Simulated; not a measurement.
**CuTe under changes of volume**

One of the cells (22.451 Å³/atom); the others are scaled copies at fixed shape and fractional positions:

```xyz
4
Lattice="3.1550 0.0000 0.0000 0.0000 4.0920 0.0000 0.0000 0.0000 6.9560" Properties=species:S:1:pos:R:3 pbc="T T T"
Te    1.5775    2.0460    5.4166
Te    0.0000    0.0000    1.5394
Cu    1.5775    0.0000    3.8070
Cu    0.0000    2.0460    3.1490
```

* Program: an electronic-structure code
* Functional: r2SCAN
* Potentials or basis: all-electron LAPW, scalar-relativistic
* Cutoff: 269 eV (chosen from the basis error)
* Basis error allowed: 0.002 eV/atom
* k mesh: 8 × 7 × 4
* Occupations: fermi-dirac, width 0.05 eV
* Spin: no spin polarisation

```tsv
volume (Å³/atom)	energy over the lowest point (meV/atom)	pressure (GPa)	largest force (eV/Å)
21.104	16.21	4.7	0.291
21.553	?	?	?
22.002	0.75	1.1	0.114
22.451	0.00	-0.4	0.291
22.900	3.22	-1.8	0.453
23.349	9.99	-3.0	0.601
23.798	19.86	-4.0	0.737
```

What does the run at 21.553 Å³/atom give?

Energy over the lowest point 5.97 meV/atom; pressure 2.7 GPa; largest force 0.108 eV/Å.

Worked out: A Birch-Murnaghan fit of order 3 (a polynomial in V^(-2/3)) to the other rows has its minimum at 22.30 Å³/atom with B0 = V·E''(V) = 73 GPa and B' = 4.9 at fixed shape and positions, which overstates the stiffness. It gives 5.96 meV/atom at 21.553 Å³/atom, against the run's 5.97, and -dE/dV = 2.7 GPa, against 2.7.

Energies are extrapolated to zero smearing.

Timing: 7 timed runs behind this (r2SCAN single point; inputs of 4 atoms) took 34 to 37 s of wall time each (median 34 s), on 2 threads of Arm Neoverse V2. Launch command: `dft run input.yaml --threads 2 --pin off --max-ram 8192MiB --backend cpu --events-out ev --progress --plain --runs-dir out`. The hosts were shared with other jobs. The program was a development build.
